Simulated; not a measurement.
**Several inputs for RbBiF₄**

Cell: a computed structure from the Materials Project (it need not be an observed phase), taken as it stands.

Space group Fd-3m:1 (No. 227); a = 12.0719 Å.

```csv
site,Wyckoff,site symmetry,x,y,z
Rb,16c,.-3m,0.3750,0.3750,0.1250
Bi,16d,.-3m,0.1250,0.3750,0.8750
F9,48f,2.mm,0.2500,0.2500,0.9626
F16,8a,-43m,0.7500,0.7500,0.2500
F21,8b,-43m,0.2500,0.2500,0.7500
```

One atom of each set is listed; the run and its k-mesh use a cell of 24 atoms with edges of 8.54, 8.54, 8.54 Å.

Reference run. All values are calculated (DFT, PBE, plane waves and PAW, scalar-relativistic, 420 eV cutoff, Γ-centred 4×4×4 k-points, Fermi–Dirac smearing 0.02 eV), not measured.

It gives V_zz (10²¹ V/m²) Rb -9.51 (η 0.00), F9 8.29 (η 0.05), Bi 2.33 (η 0.00), among others. Each of these runs changes the input as listed (caps on SCF iterations aside):

A. basis.ecutwfc: not typed → 25.7 Ry; hamiltonian.xc: pbe → r2scan; scf.occupations.width: 0.02 → 0.15
B. kpoints.mp_grid.grid: [4, 4, 4] → [1, 1, 1]; crystal.symmetry: not typed → {detect: false}; hamiltonian.pseudopotentials: {kind: paw} → {kind: paw, source: jth}

**Question.** Which of these changes matter for the gradients?

**Answer.** 

```
run    Rb V_zz (η)  F9 V_zz (η)   Bi V_zz (η)  largest change of a gradient tensor, all atoms                                                                                          note
  A   -9.75 (0.00)  7.86 (0.01)   3.12 (0.00)                                            0.79                               converged; another functional; cutoff below the recommended one
  B  -10.22 (0.00)  6.72 (0.21)  -2.63 (0.00)                                            4.95  converged; another set of PAW files; cutoff taken 1800 eV; mesh coarser than the reference's
```

Run B moves them most, on Bi (V_zz from 2.33 to -2.63).

Run A changes basis.ecutwfc, hamiltonian.xc, scf.occupations together, so the table can't tell their shares apart.

Run B changes kpoints.mp_grid.grid, hamiltonian.pseudopotentials together, so the table can't tell their shares apart.

On the reference run: Spin–orbit coupling is left out, which by the program's warning shifts gradients at and beside heavy atoms such as Bi by some per cent, and by up to a factor of two.

Cost: 3 timed runs behind this (inputs of 24 atoms) needed 52 to 71 s of wall time each, on one thread of Arm Neoverse V1. Launch command: `dft run input.yaml --threads 1 --pin off --max-ram 3072MiB --backend cpu --events-out ev --progress --plain --runs-dir out`. The hosts were shared with other jobs. The program was a development build.
